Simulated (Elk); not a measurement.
# Core holes on La in LaS

```yaml
crystal:
  lattice:
    - [0.00000, 2.92700, 2.92700]
    - [2.92700, 0.00000, 2.92700]
    - [2.92700, 2.92700, 0.00000]
  atoms:
    - { symbol: La, position: [0.00000, 0.00000, 0.00000] }
    - { symbol: S, position: [0.50000, 0.50000, 0.50000] }
```

The cell is entry 1539531 of the Crystallography Open Database, unrelaxed.

All numbers are PBE results (scalar-relativistic) from Elk 11.2.3 (with local patches), with a Γ-centred 6×6×6 k mesh, Fermi–Dirac smearing of 0.027 eV, R·Kmax = 7, lmax = 8, sphere radii La 2.94, S 2.31 bohr, no spin polarisation. Methods: all-electron APW+lo with Dirac cores.

Spin–orbit coupling is left out of the bands (the Dirac cores keep it), which matters for the heavy atoms. Elk's basis wasn't converged run by run.

Part or all of an electron is taken from a core state of atom 1 (La) and put into the lowest empty bands, so the cell stays neutral. The hole repeats at 4.1 Å and is shared by both spins, which makes its energy higher than that of a spin-polarised hole, most of all for deep s shells.

| hole | ground-state level below the Fermi level (eV) | ΔE per electron (eV) | level below the new Fermi level (eV) | valence charge drawn into the sphere (e) |
| --- | --- | --- | --- | --- |
| 0.50 in 3d5/2 | 807.00 | 816.20 | 824.78 | ? |
| 1.00 in 3d5/2 | 807.00 | 824.48 | 840.71 | ? |

Q: What belongs in the row "0.50 in 3d5/2", column "valence charge drawn into the sphere (e)"?

A: 0.525.

Q: Fill in "valence charge drawn into the sphere (e)" for the row "1.00 in 3d5/2".

A: 1.096.

Q: Which two entries should agree by Slater's transition-state argument, and do they?

A: The level at half a hole and the energy of the whole hole: 824.78 against 824.48 eV, a difference of 0.30 eV. The whole hole costs 17.5 eV more than the depth of the ground-state level.

Q: Replace the atom by Ce (the equivalent core). How alike is the screening?

A: The sphere gains 1.022 e over the ground state, against 1.096 e of valence charge with the whole hole.

Timing: 4 timed runs behind this (inputs of 2 atoms) took 5.9 to 7.5 s of wall time each, on one thread of Arm Neoverse V2. Launch command: `OMP_NUM_THREADS=1 elk`. The hosts were shared with other jobs.
